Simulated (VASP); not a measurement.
Crystal: ScF3.

```
Sc F
1.0
     4.01245    0.00000    0.00000
     0.00000    4.01245    0.00000
     0.00000    0.00000    4.01245
Sc F
1 3
Direct
  0.00000 0.00000 0.00000
  0.00000 0.00000 0.50000
  0.00000 0.50000 0.00000
  0.50000 0.00000 0.00000
```

* Program: VASP 6.6.1
* Task: relaxation of cell and atoms
* Functional: revPBE
* Dispersion: D4
* Potentials or basis: VASP PAW PBE potentials, release 64 (Sc_sv, F)
* Cutoff: 600 eV
* k mesh: 7 × 7 × 7
* Occupations: fermi-dirac, width 0.05 eV
* Spin: no spin polarisation

At the start: pressure 4.1 GPa; volume 16.15 Å³/atom.

Q: Where does the relaxation end?

A: Over 3 steps the energy falls by 8.8 meV/atom and the volume is 16.86 Å³/atom (+4.4 %); space group Pm-3m (No. 221, to 0.05 Å).

Step by step:
```csv
step,energy change (eV),largest force (eV/Å),pressure (GPa),volume (Å³)
1,0.0000,0.0000,4.12,64.60
2,-0.0301,0.0000,-1.39,68.56
3,-0.0351,0.0000,0.01,67.43
```

Final structure:
```
Sc F
1.0
     4.07026    0.00000    0.00000
     0.00000    4.07026    0.00000
     0.00000    0.00000    4.07026
Sc F
1 3
Cartesian
  0.0000 0.0000 0.0000
  0.0000 0.0000 2.0351
  0.0000 2.0351 0.0000
  2.0351 0.0000 0.0000
```

Caveat: the PAW data sets were made with another functional, which shifts forces and pressure a little.

The revPBE+D4 cell relaxation behind this (4 atoms in its input) needed 63 s on one MPI rank of Intel Xeon Platinum 8488C (Sapphire Rapids). Command: `mpirun -np 1 vasp_std > vasp.out`. The host was shared, so the time is rough.
